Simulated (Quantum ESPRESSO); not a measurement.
Crystal: TiPd.

```xyz
2
Lattice="2.8147 0.0000 0.0000 0.0000 2.8147 0.0000 0.0000 0.0000 3.8658" Properties=species:S:1:pos:R:3 pbc="T T T"
Pd    1.4074    1.4074    1.9329
Ti    0.0000    0.0000    0.0000
```

The cell comes from a database or a generator and needn't be the stable form of this composition.

- Program: Quantum ESPRESSO 7.5
- Task: relaxation of cell and atoms
- Functional: PBEsol
- Dispersion: D3
- Potentials or basis: GBRV 1.5 PBEsol
- Cutoff: 612 eV
- Density cutoff: 4898 eV
- k mesh: 9 × 9 × 7
- Occupations: fermi-dirac, width 0.05 eV
- Spin: no spin polarisation

At the start: pressure -7.0 GPa; volume 15.31 Å³/atom.

Question: Where does the relaxation end?

Answer: Over 6 steps the energy falls by 14.1 meV/atom and the volume is 14.67 Å³/atom (-4.2 %); space group P4/mmm (No. 123, to 0.05 Å).

The path:
```csv
step,energy change (eV),largest force (eV/Å),pressure (GPa),volume (Å³)
1,0.0000,0.0000,-7.03,30.63
2,-0.0157,0.0000,-4.85,30.19
3,-0.0279,0.0000,0.33,29.28
4,-0.0280,0.0000,0.00,29.33
5,-0.0281,0.0000,-0.07,29.34
6,-0.0282,0.0000,-0.15,29.35
```

Final structure:
```
CELL_PARAMETERS angstrom
2.77104 0.00000 0.00000
0.00000 2.77104 0.00000
0.00000 0.00000 3.82209
ATOMIC_POSITIONS crystal
Pd 0.50000 0.50000 0.50000
Ti 0.00000 0.00000 0.00000
```

Caveat: pairwise dispersion overbinds metals, which lowers pressure and volume.

Cost: the PBEsol+D3 cell relaxation behind this (2 atoms in its input) took 1.9 min of wall time on 2 MPI ranks of Arm Neoverse V1. The host was shared with other jobs, which can slow a run.
